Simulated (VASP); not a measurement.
Runs of VASP 6.6.1 on MgScAlO4. The structure is trigonal, space group R3m (No. 160). Conventional cell: a = 3.242 Å, b = 3.242 Å, c = 24.836 Å, α = 90.00°, β = 90.00°, γ = 120.00°. Mg (site symmetry 3m) has 4 O at 1.95 to 1.98 Å as nearest neighbours. Around Sc (site symmetry 3m) lie 6 O at 2.13 Å. Al (site symmetry 3m) has 5 O at 1.85 to 1.87 Å as nearest neighbours. Around O (site symmetry 3m) lie 3 Al at 1.87 Å. O (site symmetry 3m) is surrounded by 1 Al at 1.87 Å and 3 Mg at 1.95 Å. O (site symmetry 3m) is surrounded by 1 Mg at 1.98 Å and 3 Sc at 2.13 Å. O (site symmetry 3m) is surrounded by 1 Al at 1.85 Å and 3 Sc at 2.13 Å. The cell comes from a database or a generator and needn't be the stable form of this composition.

```tsv
task	cell	gap on the mesh (eV)	pressure (GPa)
relaxation of shape and atoms at fixed volume	relaxed at fixed volume from: a relaxed cell with its volume scaled by 1.09	3.69	-12.6
relaxation of cell and atoms	relaxed	4.26	0.0
relaxation of shape and atoms at fixed volume	relaxed at fixed volume from: a relaxed cell with its volume scaled by 1.03	4.06	-4.9
relaxation of shape and atoms at fixed volume	relaxed at fixed volume from: a relaxed cell with its volume scaled by 1.06	3.87	-9.0
relaxation of shape and atoms at fixed volume	relaxed at fixed volume from: a relaxed cell with its volume scaled by 0.91	4.81	20.0
relaxation of shape and atoms at fixed volume	relaxed at fixed volume from: a relaxed cell with its volume scaled by 0.97	(a)	5.7
relaxation of shape and atoms at fixed volume	relaxed at fixed volume from: a relaxed cell with its volume scaled by 0.94	(b)	12.3
```

Alike in all rows: level PBEsol; potentials or basis VASP PAW PBE potentials, release 64 (Mg, Sc_sv, Al, O); no spin polarisation; k mesh 12 × 12 × 12; cutoff (eV) 520; smearing gaussian 1 eV.

**Question.** Fill in the values left out.

**Answer.** (a) 4.46; (b) 4.66.

Caveats: the PAW data sets were made with another functional, which shifts forces and pressure a little; the relaxation stopped at its first step, so nothing moved (some runs).

A k mesh can miss the band edges.

Timing: 7 timed runs behind this (PBEsol cell relaxation; inputs of 7 atoms) took 5.2 to 42 min of wall time each (median 24 min), on 8 MPI ranks of Intel Xeon Platinum 8488C (Sapphire Rapids). Launch command: `mpirun -np 8 vasp_std > vasp.out`. The hosts were shared with other jobs.
